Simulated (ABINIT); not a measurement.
# CrB2 (P6/mmm) in ABINIT: further runs

One crystal, CrB2, is run at these levels: PBEsol+U, LDA; tasks: Hubbard U by linear response, Hund's J by linear response, optical spectrum, elastic constants, phonons.

Everything below comes from runs of ABINIT 10.8.3 (patched build). Logs are shortened: lines on timing, memory, paths and dates and some standing lists are left out, and cuts for length are marked. The log counts tension as positive stress, the text compression.

## (1) The structure

It takes space group P6/mmm (No. 191, hexagonal). Conventional cell: a = 2.970 Å, b = 2.970 Å, c = 3.070 Å, α = 90.00°, β = 90.00°, γ = 120.00°. Around Cr (site symmetry 6/mmm) lie 12 B at 2.30 Å. Around B (site symmetry -6m2) lie 3 B at 1.71 Å.

## (2) Hubbard U by linear response, PBEsol+U, collinear spin, ferromagnetic start (cell relaxed at zero pressure by an earlier run)

Input file run.abi:

```
# Datasets
ndtset 3

# Pseudopotentials
pp_dirpath "./"
pseudos "Cr.GGA_PBE-dft.xml, B.GGA_PBE-dft.xml"

# Structure
structure "poscar:POSCAR"
natom 3
chkprim 0
chksymtnons 0
tolsym 1.0e-6

# Plane-wave basis
ecut 15.4
pawecutdg 30.8
pawxcdev 0
pawovlp -1
ecutsm 0.5

# k points
kptopt 2
ngkpt 5 5 4
nshiftk 1
shiftk 0.0 0.0 0.0

# Exchange and correlation
ixc -116133

# Bands and occupations
nband 15
occopt 3
tsmear 0.00183747

# Spin
nsppol 2
spinat
     0.0000000000     0.0000000000     3.0000000000
     0.0000000000     0.0000000000     0.0000000000
     0.0000000000     0.0000000000     0.0000000000
nsym 1

# DFT+U
usepawu 1
lpawu 2 -1
upawu 2.0 0.0 eV
jpawu 0.0 0.0 eV
dmatpuopt 3

# SCF cycle
nstep 120
tolvrs 1.0e-9

# Output
prteig 0
prtebands 0
prtden 0
prtwf 0

# Linear response
irdwfk 1
macro_uj 1
pawujat 1
pawujv1 -0.1 eV
pawujv2 0.05 eV
pawujv3 0.1 eV
```

Input file POSCAR:

```
CrB2
1.0
    2.9504241100      0.0000000000      0.0000000000
   -1.4752120500      2.5551422300      0.0000000000
    0.0000000000      0.0000000000      2.9482738100
Cr B
1 2
Direct
    0.0000000000      0.0000000000      0.0000000000  Cr
    0.6666666700      0.3333333300      0.5000000000  B
    0.3333333300      0.6666666700      0.5000000000  B
```

Input file gs.abi:

```
# Pseudopotentials
pp_dirpath "./"
pseudos "Cr.GGA_PBE-dft.xml, B.GGA_PBE-dft.xml"

# Structure
structure "poscar:POSCAR"
natom 3
chkprim 0
chksymtnons 0
tolsym 1.0e-6

# Plane-wave basis
ecut 15.4
pawecutdg 30.8
pawxcdev 0
pawovlp -1
ecutsm 0.5

# k points
kptopt 2
ngkpt 5 5 4
nshiftk 1
shiftk 0.0 0.0 0.0

# Exchange and correlation
ixc -116133

# Bands and occupations
nband 15
occopt 3
tsmear 0.00183747

# Spin
nsppol 2
spinat
     0.0000000000     0.0000000000     3.0000000000
     0.0000000000     0.0000000000     0.0000000000
     0.0000000000     0.0000000000     0.0000000000
nsym 1

# DFT+U
usepawu 1
lpawu 2 -1
upawu 2.0 0.0 eV
jpawu 0.0 0.0 eV
dmatpuopt 3

# SCF cycle
nstep 120
tolvrs 1.0e-9

# Output
prteig 0
prtebands 0
prtden 0
```

Potentials or basis: unnamed-code PAW PBE default generated set, frozen core.

Launch:

```bash
$ abinit gs.abi > log 2>&1
$ ln -s gso_WFK runi_DS1_WFK
$ ln -s gso_WFK runi_DS2_WFK
$ ln -s gso_WFK runi_DS3_WFK
$ abinit run.abi > log 2>&1
$ lruj runo_DS1_LRUJ.nc runo_DS2_LRUJ.nc runo_DS3_LRUJ.nc > lruj.log 2>&1
```

run.abo:

```text
[... set-up lines left out ...]
 ETOT  1  -93.043083475959    -9.304E+01 1.659E-04 1.385E-02 2.162E+00 2.162E+00
 ETOT  2  -93.043060784516     2.269E-05 1.503E-04 6.007E-03 5.096E-03 2.157E+00
 ETOT  3  -93.043050830098     9.954E-06 1.280E-04 2.150E-04 1.749E-03 2.158E+00
 ETOT  4  -93.043050548012     2.821E-07 9.926E-05 1.425E-05 4.851E-05 2.158E+00
 ETOT  5  -93.043050561737    -1.373E-08 9.072E-05 2.536E-06 2.136E-05 2.158E+00
 ETOT  6  -93.043050561380     3.573E-10 6.621E-05 6.454E-08 2.049E-05 2.158E+00
 ETOT  7  -93.043050562096    -7.156E-10 6.114E-05 2.237E-08 2.473E-05 2.158E+00
 ETOT  8  -93.043050562101    -5.187E-12 4.323E-05 7.256E-09 7.081E-06 2.158E+00
 ETOT  9  -93.043050562118    -1.772E-11 4.081E-05 1.627E-09 1.451E-05 2.158E+00
 ETOT 10  -93.043050562126    -7.688E-12 2.775E-05 2.872E-10 4.747E-06 2.158E+00
[... 209 lines left out ...]
-Cartesian components of stress tensor (GPa)         [Pressure=  1.3193E+01 GPa]
- sigma(1 1)= -1.14104265E+01  sigma(3 2)=  2.60961966E-07
- sigma(2 2)= -1.14104290E+01  sigma(3 1)=  5.55747145E-07
- sigma(3 3)= -1.67591401E+01  sigma(2 1)= -2.25540023E-06

================================================================================
== DATASET  2 ==================================================================

--- !DatasetInfo
iteration_state: {dtset: 2, }
dimensions: {natom: 3, nkpt: 51, mband: 15, nsppol: 2, nspinor: 1, nspden: 2, mpw: 442, }
cutoff_energies: {ecut:  15.4, pawecutdg:  30.8, }
electrons: {nelect:   2.00000000E+01, charge:   0.00000000E+00, occopt:   3.00000000E+00, tsmear:   1.83747000E-03, }
meta: {optdriver: 0, ionmov: 0, optcell: 0, iscf: 17, paral_kgb: 0, }
...

 Real(R)+Recip(G) space primitive vectors, cartesian coordinates (Bohr,Bohr^-1):
 R(1)=  5.5754935  0.0000000  0.0000000  G(1)=  0.1793563  0.1035514  0.0000000
 R(2)= -2.7877468  4.8285190  0.0000000  G(2)=  0.0000000  0.2071028  0.0000000
 R(3)=  0.0000000  0.0000000  5.5714300  G(3)=  0.0000000  0.0000000  0.1794871
 Unit cell volume ucvol=  1.4999057E+02 bohr^3
 Angles (23,13,12)=  9.00000000E+01  9.00000000E+01  1.20000000E+02 degrees

 Coarse grid specifications (used for wave-functions):

 getcut: wavevector=  0.0000  0.0000  0.0000  ngfft=  20  20  20
         ecut(hartree)=     15.400   => boxcut(ratio)=   2.03059

 Fine grid specifications (used for densities):

 getcut: wavevector=  0.0000  0.0000  0.0000  ngfft=  30  30  30
         ecut(hartree)=     30.800   => boxcut(ratio)=   2.15533
--------------------------------------------------------------------------------

-inwffil : will read wavefunctions from disk file runi_DS2_WFK

 ******************************************
 DFT+U Method used: FLL
 ******************************************

================================================================================

--- !BeginCycle
iteration_state: {dtset: 2, }
solver: {iscf: 17, nstep: 120, nline: 4, wfoptalg: 10, }
tolerances: {tolvrs: 1.00E-09, }
...

     iter   Etot(hartree)      deltaE(h)  residm     nres2   difmagsph maxmagsph
 ETOT  1  -93.018416077055    -9.302E+01 1.742E-04 3.475E-03 2.156E+00 2.156E+00
 ETOT  2  -93.018410384201     5.693E-06 1.310E-04 1.494E-03 2.676E-03 2.159E+00
 ETOT  3  -93.018407911861     2.472E-06 8.787E-05 5.373E-05 8.344E-04 2.158E+00
 ETOT  4  -93.018407841675     7.019E-08 9.849E-05 3.440E-06 1.306E-05 2.158E+00
 ETOT  5  -93.018407845608    -3.933E-09 6.412E-05 5.326E-07 9.952E-06 2.158E+00
 ETOT  6  -93.018407845328     2.801E-10 7.196E-05 2.409E-08 8.800E-06 2.158E+00
 ETOT  7  -93.018407845434    -1.060E-10 4.649E-05 9.208E-09 8.079E-06 2.158E+00
 ETOT  8  -93.018407845496    -6.177E-11 5.302E-05 1.164E-09 1.298E-05 2.158E+00
 ETOT  9  -93.018407845501    -5.130E-12 3.317E-05 2.763E-10 5.022E-06 2.158E+00

 At SCF step    9       nres2   =  2.76E-10 < tolvrs=  1.00E-09 =>converged.
[... 207 lines left out ...]
-Cartesian components of stress tensor (GPa)         [Pressure=  1.4490E+01 GPa]
- sigma(1 1)= -1.24350069E+01  sigma(3 2)= -2.24408473E-07
- sigma(2 2)= -1.24350055E+01  sigma(3 1)= -4.42844119E-08
- sigma(3 3)= -1.85991367E+01  sigma(2 1)= -2.45467559E-06

================================================================================
== DATASET  3 ==================================================================

--- !DatasetInfo
iteration_state: {dtset: 3, }
dimensions: {natom: 3, nkpt: 51, mband: 15, nsppol: 2, nspinor: 1, nspden: 2, mpw: 442, }
cutoff_energies: {ecut:  15.4, pawecutdg:  30.8, }
electrons: {nelect:   2.00000000E+01, charge:   0.00000000E+00, occopt:   3.00000000E+00, tsmear:   1.83747000E-03, }
meta: {optdriver: 0, ionmov: 0, optcell: 0, iscf: 17, paral_kgb: 0, }
...

 Real(R)+Recip(G) space primitive vectors, cartesian coordinates (Bohr,Bohr^-1):
 R(1)=  5.5754935  0.0000000  0.0000000  G(1)=  0.1793563  0.1035514  0.0000000
 R(2)= -2.7877468  4.8285190  0.0000000  G(2)=  0.0000000  0.2071028  0.0000000
 R(3)=  0.0000000  0.0000000  5.5714300  G(3)=  0.0000000  0.0000000  0.1794871
 Unit cell volume ucvol=  1.4999057E+02 bohr^3
 Angles (23,13,12)=  9.00000000E+01  9.00000000E+01  1.20000000E+02 degrees

 Coarse grid specifications (used for wave-functions):

 getcut: wavevector=  0.0000  0.0000  0.0000  ngfft=  20  20  20
         ecut(hartree)=     15.400   => boxcut(ratio)=   2.03059

 Fine grid specifications (used for densities):

 getcut: wavevector=  0.0000  0.0000  0.0000  ngfft=  30  30  30
         ecut(hartree)=     30.800   => boxcut(ratio)=   2.15533
--------------------------------------------------------------------------------

-inwffil : will read wavefunctions from disk file runi_DS3_WFK

 ******************************************
 DFT+U Method used: FLL
 ******************************************

================================================================================

--- !BeginCycle
iteration_state: {dtset: 3, }
solver: {iscf: 17, nstep: 120, nline: 4, wfoptalg: 10, }
tolerances: {tolvrs: 1.00E-09, }
...

     iter   Etot(hartree)      deltaE(h)  residm     nres2   difmagsph maxmagsph
 ETOT  1  -93.010253115394    -9.301E+01 1.758E-04 1.389E-02 2.154E+00 2.154E+00
 ETOT  2  -93.010230388164     2.273E-05 1.294E-04 5.959E-03 5.462E-03 2.160E+00
 ETOT  3  -93.010220537583     9.851E-06 7.559E-05 2.152E-04 1.645E-03 2.158E+00
 ETOT  4  -93.010220257616     2.800E-07 9.800E-05 1.385E-05 2.011E-05 2.158E+00
 ETOT  5  -93.010220273503    -1.589E-08 5.483E-05 2.026E-06 1.843E-05 2.158E+00
 ETOT  6  -93.010220272570     9.330E-10 7.282E-05 2.468E-07 1.600E-05 2.158E+00
 ETOT  7  -93.010220272973    -4.026E-10 4.046E-05 3.790E-08 1.933E-05 2.158E+00
 ETOT  8  -93.010220273227    -2.545E-10 5.444E-05 4.144E-09 2.609E-05 2.158E+00
 ETOT  9  -93.010220273248    -2.058E-11 2.929E-05 1.437E-09 9.713E-06 2.158E+00
 ETOT 10  -93.010220273252    -4.562E-12 4.089E-05 2.639E-10 3.320E-06 2.158E+00
[... 204 lines left out ...]
 Cartesian components of stress tensor (hartree/bohr^3)
  sigma(1 1)= -4.34322975E-04  sigma(3 2)= -1.26872081E-11
  sigma(2 2)= -4.34322943E-04  sigma(3 1)= -3.53016193E-11
  sigma(3 3)= -6.53051273E-04  sigma(2 1)=  1.70673347E-11

-Cartesian components of stress tensor (GPa)         [Pressure=  1.4923E+01 GPa]
- sigma(1 1)= -1.27782231E+01  sigma(3 2)= -3.73270549E-07
- sigma(2 2)= -1.27782222E+01  sigma(3 1)= -1.03860950E-06
- sigma(3 3)= -1.92134318E+01  sigma(2 1)=  5.02138323E-07

== END DATASET(S) ==============================================================
================================================================================

 -outvars: echo values of variables after computation  --------
            acell      1.0000000000E+00  1.0000000000E+00  1.0000000000E+00 Bohr
           etotal1    -9.3043050562E+01
           etotal2    -9.3018407846E+01
           etotal3    -9.3010220273E+01
            fcart1    -2.7717931838E-08 -2.3889157503E-08 -2.5548602419E-08
                       2.4667318354E-09  1.8642607255E-08  1.2647037063E-08
                       2.5251200002E-08  5.2465502473E-09  1.2901565357E-08
            fcart2    -3.4328064127E-08 -2.7756703275E-08 -2.6535541593E-08
                       5.9121785547E-09  2.0707474563E-08  1.3381847747E-08
                       2.8415885573E-08  7.0492287120E-09  1.3153693846E-08
            fcart3    -3.5742818868E-08 -3.0030749544E-08 -3.2429959409E-08
                       6.9079800230E-09  2.1933435954E-08  1.6397319162E-08
                       2.8834838845E-08  8.0973135899E-09  1.6032640247E-08
            rprim      5.5754935232E+00  0.0000000000E+00  0.0000000000E+00
                      -2.7877467521E+00  4.8285190274E+00  0.0000000000E+00
                       0.0000000000E+00  0.0000000000E+00  5.5714300451E+00
           strten1    -3.8783251304E-04 -3.8783259990E-04 -5.6963159286E-04
                       8.8699169400E-12  1.8889461523E-11 -7.6659495764E-11
           strten2    -4.2265729251E-04 -4.2265724531E-04 -6.3217180797E-04
                      -7.6274889686E-12 -1.5051965671E-12 -8.3432727607E-11
           strten3    -4.3432297546E-04 -4.3432294337E-04 -6.5305127259E-04
                      -1.2687208089E-11 -3.5301619336E-11  1.7067334683E-11
           xangst      0.0000000000E+00  0.0000000000E+00  0.0000000000E+00
                       1.4752120714E+00  8.5171406815E-01  1.4741369050E+00
                      -1.1418787227E-08  1.7034281619E+00  1.4741369050E+00
             xred      0.0000000000E+00  0.0000000000E+00  0.0000000000E+00
                       6.6666667000E-01  3.3333333000E-01  5.0000000000E-01
                       3.3333333000E-01  6.6666667000E-01  5.0000000000E-01
 Calculation completed.
```

It took 7.6 min on 1 thread of Arm Neoverse V1, shared host; peak memory 0.35 GiB.

What came out:

| Property | Result |
| --- | --- |
| Free energy | -2531.3830 eV |
| Pressure | 14.1 GPa |
| Band gap on the k mesh | none (metal or under the smearing width) |
| Net moment | 2.01 μB per cell |
| Site moments | Cr +2.16; B -0.07 μB |
| Hubbard U from linear response | 3.80 eV |

Eigenvalues of the final occupation matrices:
```
  site  spin  trace               eigenvalues
atom 1     1   3.33  0.49 0.49 0.71 0.71 0.91
atom 1     2   1.14  0.17 0.22 0.22 0.27 0.27
```

Caveat: the k mesh is coarse (spacing up to 0.53 Å⁻¹), so the values aren't converged; the shifted atom has its images in every cell, so this scalar value isn't converged in cell size and belongs to these projectors alone; the atomic spheres overlap; the PAW data sets were made with another functional, which shifts forces and pressure a little; a cell with one magnetic atom can't hold antiferromagnetic order, which such compounds often take; the U is typed as a test and isn't derived for this compound. The state reached can hang on the start; a lower one may exist.

(Part 1 of 3 ends here.)
